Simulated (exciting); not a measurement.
The system is SiC (Moissanite 3C).

```
Si C
1.0
     0.00000    2.17900    2.17900
     2.17900    0.00000    2.17900
     2.17900    2.17900    0.00000
Si C
1 1
Direct
  0.00000 0.00000 0.00000
  0.75000 0.75000 0.75000
```

Base run:

- Program: exciting sodium
- Functional: LDA
- Potentials or basis: all-electron LAPW+lo, shipped species files, valence relativity iora*
- rgkmax: 6.5
- k mesh: 7 × 7 × 7, shifted
- Occupations: gaussian, width 0.02 eV
- Spin: no spin polarisation

Its results: band gap on the k mesh 1.55 eV, indirect (least direct gap 4.64 eV).

Task: The run is repeated on the same cell with these changes: functional from LDA to PBEsol; occupations from gaussian, width 0.02 eV to gaussian, width 0.04 eV. What comes out?

Result: Band gap on the k mesh 1.48 eV, indirect (least direct gap 4.58 eV).

Caveats: an odd mesh through Γ misses points on the zone boundary, where band edges often lie.

Not every run made on this cell is shown here.

Wall-clock times with 2 atoms in the input: PBEsol single point, 17 s on 2 threads of AMD EPYC 9R45 (Zen 5); LDA single point, 35 s on one thread of AMD EPYC 7R43 (Zen 3). Each time covers all that its run computed. The hosts were shared with other jobs, which can slow a run.
